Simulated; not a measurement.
Relaxing InCu₂

Level of theory: DFT PBEsol, scalar-relativistic, plane waves, PAW. (420 eV cutoff, 12×12×8 k-mesh, Gaussian smearing of 0.10 eV, no spin polarisation)

What was changed: biaxial strain in the a-b plane, c and atoms relaxed: -1.5 %.

Command:

```bash
dft run input.yaml --threads 1 --pin off --max-ram 2560MiB --backend cpu --events-out ev --progress --plain --runs-dir out
```

Input:

```yaml
crystal:
  lattice:
    - [4.3275045021, 0.0, 0.0]
    - [-2.163752251, 3.7477288338, 0.0]
    - [0.0, 0.0, 5.3040004371]
  atoms:
    - { symbol: In, position: [0.3333333333, 0.6666666667, 0.75] }
    - { symbol: In, position: [0.6666666667, 0.3333333333, 0.25] }
    - { symbol: Cu, position: [0.3333333333, 0.6666666667, 0.25] }
    - { symbol: Cu, position: [0.6666666667, 0.3333333333, 0.75] }
    - { symbol: Cu, position: [0.0, 0.0, 0.0] }
    - { symbol: Cu, position: [0.0, 0.0, 0.5] }
basis:
  ecutwfc: 420
kpoints:
  mp_grid: { grid: [12, 12, 8] }
hamiltonian:
  xc: pbesol
scf:
  occupations: { method: gaussian, width: 0.1 }
output:
  forces: true
  stress: true
  eigenvalues: true
relax:
  adjacent_minimum: "off"
  f_tol: 0.008
  max_steps: 40
  cell: { stress_tol: 0.015, fix: [a, b, gamma] }
```

F is the free energy. Steps run on the plane waves of an earlier cell, but the last one, and at times one on the way, on a freshly chosen basis, so a repeated geometry can differ a little in energy. The held parts of the cell keep their stress, so P needn't end at zero.

Steps:

| step | F − F(1) (eV) | largest force component (eV/Å) | V (Å³/atom) | P (GPa) |
| --- | --- | --- | --- | --- |
| 1 | 0.0000 | 0.000 | 14.337 | 2.81 |
| 2 | 0.0000 | 0.000 | 14.332 | 2.86 |
| 3 | 0.0000 | 0.000 | 14.329 | 2.88 |
| 4 | 0.0000 | 0.000 | 14.329 | 2.88 |

Relaxed structure:

```yaml
crystal:
  lattice:
    - [4.32750, 0.00000, 0.00000]
    - [-2.16375, 3.74773, 0.00000]
    - [0.00000, 0.00000, 5.30115]
  atoms:
    - { symbol: In, position: [0.33333, 0.66667, 0.75000] }
    - { symbol: In, position: [0.66667, 0.33333, 0.25000] }
    - { symbol: Cu, position: [0.33333, 0.66667, 0.25000] }
    - { symbol: Cu, position: [0.66667, 0.33333, 0.75000] }
    - { symbol: Cu, position: [0.00000, 0.00000, 0.00000] }
    - { symbol: Cu, position: [0.00000, 0.00000, 0.50000] }
```

It takes space group P6_3/mmc (No. 194, hexagonal). The conventional cell has a = 4.328 Å, b = 4.328 Å, c = 5.301 Å, α = 90.00°, β = 90.00°, γ = 120.00°. Around In (site symmetry -6m2) lie 11 Cu at 2.50 to 2.83 Å. Around Cu (site symmetry -6m2) lie 5 In at 2.50 to 2.65 Å and 6 Cu at 2.83 Å. Cu (site symmetry -3m) is surrounded by 8 Cu at 2.65 to 2.83 Å and 6 In at 2.83 Å.

The run converged. It took 2.5 min on 1 thread of Arm Neoverse V1, on a shared host, peak memory 0.63 GiB.